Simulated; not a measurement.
The system is HgBr (Kuzminite).

```
CELL_PARAMETERS angstrom
-2.33000 2.33000 5.56000
2.33000 -2.33000 5.56000
2.33000 2.33000 -5.56000
ATOMIC_POSITIONS crystal
Hg 0.88400 0.88400 0.00000
Hg 0.11600 0.11600 0.00000
Br 0.65300 0.65300 0.00000
Br 0.34700 0.34700 0.00000
```

Base run:

```yaml
Program: an electronic-structure code
Functional: r2SCAN
Potentials_or_basis: all-electron LAPW, scalar-relativistic
Cutoff: 299 eV (chosen from the basis error)
Basis_error_allowed: 0.002 eV/atom
k_mesh: 8 × 8 × 8
Occupations: fermi-dirac, width 0.05 eV
Spin: no spin polarisation
```

Its results: band gap on the k mesh 2.33 eV, indirect (least direct gap 3.01 eV); pressure 1.0 GPa; largest force 0.078 eV/Å.

The run is repeated on the same cell with these changes: functional from r2SCAN to LDA. What comes out?

Band gap on the k mesh 1.87 eV, indirect (least direct gap 2.54 eV); pressure -2.2 GPa; largest force 0.198 eV/Å.

r2SCAN gives the wider gap, since meta-GGAs in the generalised Kohn-Sham scheme recover part of the derivative discontinuity.

Caveats: spin-orbit coupling is left out, which moves the levels of the heavy elements; the mesh misses the band edges, which the band path finds closer together (some runs).

Wall time of the runs with 4 atoms in the input: LDA band structure, 1.7 min; r2SCAN band structure, 2 min. They ran on 2 threads of Arm Neoverse V1. Each time covers all that its run computed. The hosts were shared, so the times are rough. The program was a development build.
